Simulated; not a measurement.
# ZrO2 (P2_1/c): settings compared

One crystal, ZrO2, is run at these levels: SVWN5, LDA; tasks: single point, equation of state, band structure.

Program: an electronic-structure code. These are calculated values, not measurements. Logs are shortened: lines on timing, memory, paths and dates and some standing lists are left out, and cuts for length are marked.

**Experimental background.**

“The Role of Oxygen Vacancies in Phase Transition and the Optical Absorption Properties within Nanocrystalline ZrO2”, 2024, pmc:11173411 quotes, for a bulk crystal of ZrO2: band gap 5.83 eV (direct).

The runs below are set against these values where they give the same quantity.

**1. Starting point**

The structure is monoclinic, space group P2_1/c (No. 14). Conventional cell: a = 5.149 Å, b = 5.202 Å, c = 5.323 Å, α = 90.00°, β = 99.16°, γ = 90.00°. Zr (site symmetry 1) is surrounded by 7 O at 2.05 to 2.27 Å. O (site symmetry 1) has 3 Zr at 2.05 to 2.16 Å as nearest neighbours. O (site symmetry 1) has 4 Zr at 2.15 to 2.27 Å as nearest neighbours.

**2. Single point, SVWN5, 11.03 Å³/atom (volume scaled by 0.94)**

File input.yaml:

```yaml
crystal:
  lattice:
    - [5.0435949979, 0.0, 0.0]
    - [0.0, 5.0961008134, 0.0]
    - [-0.8304556868, 0.0, 5.1478805149]
  atoms:
    - { symbol: Zr, position: [0.2762, 0.4603, 0.709] }
    - { symbol: Zr, position: [0.7238, 0.9603, 0.791] }
    - { symbol: Zr, position: [0.7238, 0.5397, 0.291] }
    - { symbol: Zr, position: [0.2762, 0.0397, 0.209] }
    - { symbol: O, position: [0.0694, 0.1685, 0.8463] }
    - { symbol: O, position: [0.9306, 0.6685, 0.6537] }
    - { symbol: O, position: [0.9306, 0.8315, 0.1537] }
    - { symbol: O, position: [0.0694, 0.3315, 0.3463] }
    - { symbol: O, position: [0.449, 0.7441, 0.9792] }
    - { symbol: O, position: [0.551, 0.2441, 0.5208] }
    - { symbol: O, position: [0.551, 0.2559, 0.0208] }
    - { symbol: O, position: [0.449, 0.7559, 0.4792] }
hamiltonian:
  xc: { exchange: slater, correlation: vwn5 }
  pseudopotentials: { kind: paw }
kpoints:
  mp_grid: { grid: [5, 5, 5] }
scf:
  occupations: { method: fermi_dirac, width: 0.05 }
output:
  forces: true
  stress: true
  eigenvalues: true
```

Potentials or basis: built-in PAW.

Started as:

```sh
$ dft run input.yaml --threads 2 --pin off --max-ram 5120MiB --backend cpu --events-out ev --progress --plain --runs-dir out
```

The program printed:

```text
Warning: RAYON_NUM_THREADS=2 ignored (pool sized by the plan → 2); use --threads N
Engine: dft, aarch64-unknown-linux-gnu
Pseudopotentials: kind: paw
Pseudopotential: Zr, paw, valence charge 12, recommended cutoff 420 eV (normal), Zr.paw
Pseudopotential: O, paw, valence charge 6, recommended cutoff 420 eV (normal), O.paw
Functional definition: unnamed
  exchange = slater_x
  correlation = vwn5_c
Crystal: 12 atoms, lattice volume = 132.314 Å³
Basis set: ecut = 420 eV, 2571 PW (Γ)
Bands: 60, of which v1, the nominal top of the filled ones, is band 48 counted from 1 (47 counted from 0)
Symmetry: 4 space group operations
Space group: P21/c (ITA 14), of the structure as read, at distance tolerance 5.1e-5 Å
k-points: 39 of 125
Non-local potential: Zr, projectors of the file, l = 0: 3, l = 1: 2, l = 2: 2, l = 3: 2
Non-local potential: O, projectors of the file, l = 0: 2, l = 1: 2, l = 2: 1
PAW form: soft (Blöchl's): semilocal exchange-correlation on the pseudo side does not see the compensation charge
PAW frozen core: Zr, regenerated for the run's functional, and the local potential with it (the file was generated under x = pbe(κ = 0.804, μ = 0.2195149727645171), c = pbe(β = 0.06672455060314922))
PAW frozen core: O, regenerated for the run's functional, and the local potential with it (the file was generated under x = pbe(κ = 0.804, μ = 0.2195149727645171), c = pbe(β = 0.06672455060314922))
PAW one-centre angular grid: Zr, 590 points (default); XC on 64 Gauss nodes
PAW one-centre angular grid: O, 110 points (default); XC on 64 Gauss nodes
Initial density: superposition of atomic densities (neutral atoms: chi_scale 0, normalization atom), corrected by the library's trained network
Initial wavefunctions: pseudopotential atomic-orbital guess
Functional: x = slater, c = vwn5
SCF iter   1: F=—  HF=-20776.886635 eV  |F-HF|=—  |Δ(HF+E_count)|=         —  Δρ=1.90e-2  dr2=4.16e-1  ethr=1.77e-3  ⟨swp⟩=5.4  Hψ=8984  notcnv=0  defer=10
preconditioner: auto → Resta (q_TF=auto, 2.586 Å⁻¹)  ε∞=4.2  [insulator: Δε(μ)=3.599 eV  Ē_g=16.847 eV  σ=0.050 eV  W_gap=1.00  n_scr=34 (ndim 8)  ℏωp=30.3 eV  f_vac=0.022  D(μ)=0.00/eV (n_scr^D=0)  ε∞_Penn≈4.2]
SCF iter   2: F=—  HF=-20776.788915 eV  |F-HF|=—  |Δ(HF+E_count)|=   9.77e-2  Δρ=5.83e-3  dr2=1.87e-2  ethr=4.34e-4  ⟨swp⟩=2.0  Hψ=3940  notcnv=0  defer=236
SCF iter   3: F=—  HF=-20776.784440 eV  |F-HF|=—  |Δ(HF+E_count)|=   4.47e-3  Δρ=2.63e-3  dr2=4.71e-3  ethr=1.94e-5  ⟨swp⟩=2.0  Hψ=3336  notcnv=0  defer=119
automatic band count: iteration 3 solves 57 bands in place of 60: the levels show a gap, and the empty bands left out lie too high to hold charge; the band table lists the bands solved (type scf.n_extra_bands for more)
SCF iter   4: F=—  HF=-20776.783282 eV  |F-HF|=—  |Δ(HF+E_count)|=   1.16e-3  Δρ=5.35e-4  dr2=3.47e-4  ethr=4.91e-6  ⟨swp⟩=2.3  Hψ=3321  notcnv=0  defer=119
SCF iter   5: F=—  HF=-20776.783226 eV  |F-HF|=—  |Δ(HF+E_count)|=   5.57e-5  Δρ=1.89e-4  dr2=4.63e-5  ethr=3.61e-7  ⟨swp⟩=2.0  Hψ=3154  notcnv=0  defer=119
SCF iter   6: F=—  HF=-20776.783224 eV  |F-HF|=—  |Δ(HF+E_count)|=   1.73e-6  Δρ=3.93e-5  dr2=2.32e-6  ethr=4.83e-8  ⟨swp⟩=2.0  Hψ=3167  notcnv=0  defer=119
SCF iter   7: F=-20776.783225 eV  HF=-20776.783225 eV  |F-HF|=1.15e-8  |Δ(HF+E_count)|=   2.99e-7  Δρ=7.24e-6  dr2=7.73e-8  ethr=1.04e-10  ⟨swp⟩=8.2  Hψ=10244  notcnv=0
SCF 1 converged in 7 iterations: F = -20776.783225 eV  dr2 = 7.73e-8
SCF converged after 7 iterations
Free energy (F): -20776.783225 eV
Harris-Foulkes:  -20776.783225 eV  (|F-HF|=1.15e-8)
Internal energy: -20776.783225 eV  (E = F + TS)
E sigma→0 (E₀):  -20776.783225 eV
Fermi energy:    12.969475 eV
--- Per-component energies (eV) ---
  E_band       = -298.175620
  E_kinetic    = 2763.287443
  E_local      = -4910.972857  (includes V_loc(G=0)·N_el)
  E_nonlocal   = 719.030733
  E_hartree    = 1641.453742
  E_xc         = -1236.848492
  E_vxc        = -1527.756512  (∫ρ·V_xc dr)
  E_paw        = -12573.215040  (= ΣΔE_a)
  E_vpaw       = -624.696436  (= ΣTr[D̂ρ^β])
  E_aug_tail   = 0.020528  (compensation charges beyond the density's cutoff)
  E_ewald      = -7181.798750
  E_core_change = 2.259470  (= ΣΔE_core)
  E_smearing   = -0.000000  (= −TS)
  E_closure    = 0.000000  (closes the sum)
  Σ components = -20776.783225   (vs F -20776.783225, Δ=0.00e0)
--- Forces (eV/Å), atoms counted from 1 ---
  atom   1  Zr     0.32781089    -0.05794029     0.21086539
  atom   2  Zr    -0.32781089    -0.05794029    -0.21086539
  atom   3  Zr    -0.32781089     0.05794029    -0.21086539
  atom   4  Zr     0.32781089     0.05794029     0.21086539
  atom   5  O     -0.07601294    -0.01764832    -0.12131480
  atom   6  O      0.07601294    -0.01764832     0.12131480
  atom   7  O      0.07601294     0.01764832     0.12131480
  atom   8  O     -0.07601294     0.01764832    -0.12131480
  atom   9  O     -0.12011121    -0.09726082     0.05246977
  atom  10  O      0.12011121    -0.09726082    -0.05246977
  atom  11  O      0.12011121     0.09726082    -0.05246977
  atom  12  O     -0.12011121     0.09726082     0.05246977
  max |Σ_I F_I| component: 3.47e-17 eV/Å
--- Stress (GPa, compression-positive) ---
        8.957189       0.000000      -0.139992
        0.000000       9.528920       0.000000
       -0.139992       0.000000       7.707738
  P = ⅓ Tr σ = 8.7313 GPa (87.313 kbar)
--- Band table (eV; the first three rows and the last of 39) ---
  k-point 0: bands = ["-35.9180", "-35.8306", "-35.8192", "-35.8189", "-14.8885", "-14.8171", "-14.7994", "-14.3386", "-14.2432", "-14.1761", "-14.0927", "-14.0478", "-14.0093", "-13.9440", "-13.9075", "-13.8031", "-6.4858", "-5.4209", "-5.2215", "-5.0720", "-4.4421", "-4.2567", "-3.9703", "-3.8411", "5.6411", "5.6924", "6.2104", "6.3817", "6.3930", "6.7295", "7.7517", "7.8947", "8.1710", "8.3662", "8.4330", "8.4419", "9.1545", "9.1607", "9.1858", "9.2583", "9.3792", "9.8467", "9.9725", "10.2488", "10.4485", "10.6186", "10.9068", "11.0640", "15.2075", "15.6495", "15.9326", "16.2573", "16.3631", "16.8007", "16.9106", "17.2951", "17.3139"]
  k-point 1: bands = ["-35.9095", "-35.8380", "-35.8200", "-35.8193", "-14.8423", "-14.7694", "-14.7249", "-14.3992", "-14.3233", "-14.1274", "-14.0843", "-14.0782", "-14.0139", "-13.9435", "-13.9194", "-13.8892", "-6.2890", "-5.3635", "-5.1949", "-5.0049", "-4.4965", "-4.3671", "-4.0922", "-3.9008", "5.7945", "5.8515", "6.3179", "6.4703", "6.6528", "6.9222", "7.5970", "7.8417", "7.9413", "8.2683", "8.4100", "8.6109", "8.7299", "9.0137", "9.0829", "9.4002", "9.4896", "9.6504", "9.9040", "10.2124", "10.3903", "10.5873", "10.7706", "10.8967", "15.2752", "15.6609", "15.7299", "16.2305", "16.6126", "16.8033", "17.1232", "17.2208", "17.5188"]
  k-point 2: bands = ["-35.8872", "-35.8597", "-35.8202", "-35.8198", "-14.7105", "-14.6524", "-14.5709", "-14.5031", "-14.4641", "-14.2323", "-14.0650", "-14.0528", "-14.0413", "-14.0102", "-13.9447", "-13.9436", "-5.7896", "-5.2270", "-5.2250", "-5.1403", "-4.5164", "-4.3622", "-4.3432", "-4.1034", "6.0880", "6.3257", "6.4992", "6.7358", "7.1912", "7.2425", "7.3972", "7.4625", "7.5260", "8.2043", "8.2116", "8.3693", "8.5119", "8.8854", "8.9090", "9.3877", "9.4404", "9.6500", "9.6884", "10.2191", "10.3296", "10.4680", "10.5692", "10.6662", "15.4203", "15.5805", "15.7632", "15.9442", "16.8415", "16.8684", "17.3602", "17.3938", "17.5766"]
  k-point 38: bands = ["-35.8727", "-35.8583", "-35.8301", "-35.8254", "-14.8070", "-14.7654", "-14.6733", "-14.5845", "-14.3158", "-14.1799", "-14.0947", "-14.0470", "-13.9696", "-13.9458", "-13.9092", "-13.8835", "-5.7336", "-5.4676", "-5.2145", "-5.1339", "-4.4900", "-4.4261", "-4.1159", "-4.0752", "6.2939", "6.4667", "6.6745", "6.7352", "6.8478", "7.1731", "7.3392", "7.3659", "7.7594", "8.1873", "8.3237", "8.6165", "8.6993", "8.7820", "9.1378", "9.4000", "9.4332", "9.7749", "9.8180", "9.8781", "10.1210", "10.2181", "10.3086", "10.4139", "15.3826", "15.5278", "15.8218", "16.0952", "16.6107", "16.6362", "16.8467", "16.9896", "17.2870"]
```

Wall time 7.7 s (2 threads of Arm Neoverse V2, shared host); peak memory 0.53 GiB.

Results:

```
Free energy            : -20776.7832 eV
Pressure               : 8.7 GPa
Largest force          : 0.394 eV/Å
Band gap on the k mesh : 3.80 eV, indirect (least direct gap 3.84 eV)
```

Caveat: odd divisions of the mesh miss points on the zone boundary, where band edges often lie, so the gap on the mesh can be too wide; the pressure holds a Pulay correction of +1.0 GPa for the finite cutoff; the PAW data sets come from PBE, with cores solved anew for the run's functional, which leaves a small shift of forces and pressure.

**3. Single point, SVWN5, 11.26 Å³/atom (volume scaled by 0.96)**

Edit input.yaml of step 2 so:

```diff
@@ -2,5 +2,5 @@
   lattice:
-    - [5.0435949979, 0.0, 0.0]
-    - [0.0, 5.0961008134, 0.0]
-    - [-0.8304556868, 0.0, 5.1478805149]
+    - [5.0791144428, 0.0, 0.0]
+    - [0.0, 5.1319900297, 0.0]
+    - [-0.836304159, 0.0, 5.184134389]
   atoms:
```

Potentials or basis: built-in PAW.

Started as:

```sh
$ dft run input.yaml --threads 2 --pin off --max-ram 5120MiB --backend cpu --events-out ev --progress --plain --runs-dir out
```

Wall time 7.9 s (2 threads of Arm Neoverse V2, shared host); peak memory 0.53 GiB.

Results (log left out):

```yaml
Free_energy: -20776.8846 eV
Pressure: 2.9 GPa
Largest_force: 0.263 eV/Å
Band_gap_on_the_k_mesh: 3.72 eV, indirect (least direct gap 3.77 eV)
```

Caveat: odd divisions of the mesh miss points on the zone boundary, where band edges often lie, so the gap on the mesh can be too wide; the pressure holds a Pulay correction of +1.0 GPa for the finite cutoff; the PAW data sets come from PBE, with cores solved anew for the run's functional, which leaves a small shift of forces and pressure.

(Part 1 of 2 ends here.)
